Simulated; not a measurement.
Strain response of YB2

Computed with an electronic-structure code, DFT PBEsol, scalar-relativistic, plane waves, PAW. Settings: 420 eV cutoff, 15×15×12 k-mesh, Gaussian smearing of 0.10 eV, no spin polarisation.

The relaxed crystal:

```yaml
crystal:
  lattice:
    - [3.27252, 0.00000, 0.00000]
    - [-1.63626, 2.83408, 0.00000]
    - [0.00000, 0.00000, 3.82579]
  atoms:
    - { symbol: Y, position: [0.00000, 0.00000, 0.00000] }
    - { symbol: B, position: [0.33333, 0.66667, 0.50000] }
    - { symbol: B, position: [0.66667, 0.33333, 0.50000] }
```

Deformation: biaxial strain in the a-b plane, with the length and tilt of c and the atoms relaxed, all within the symmetry that the strain leaves. Energies are extrapolated to zero smearing.

```
strain (%)  ΔE (meV/atom) a (Å) b (Å) c (Å)
      -6.0          111.7  3.076  3.076  3.955
      -4.0           48.0  3.142  3.142  3.908
      -2.0           11.6  3.207  3.207  3.867
      +0.0            0.0  3.273  3.273  3.826
      +2.0           11.0  3.338  3.338  3.789
      +4.0           43.1  3.403  3.403  3.757
      +6.0           94.3  3.469  3.469  3.726
```

(1) What stiffness (1/V) d²E/dε² at zero strain does a cubic fit over all points give?

(2) How does the free axis c answer a small strain?

Answers

(1) A cubic fit gives (1/V) d²E/dε² = 776 GPa at zero strain (twice the biaxial modulus).

(2) Between the innermost points its strain is -0.51 times the applied one.

Wall-clock times with 3 atoms in the input, where recorded: PBEsol single point, 6.5 s; PBEsol cell relaxation (6 runs), 23 to 31 s each. They ran on one thread (processor not recorded). Launch command: `dft run input.yaml --threads 1 --pin off --max-ram 1331MiB --backend cpu --events-out ev --progress --plain --runs-dir out`. Each time covers all that its run computed. The program was a development build.
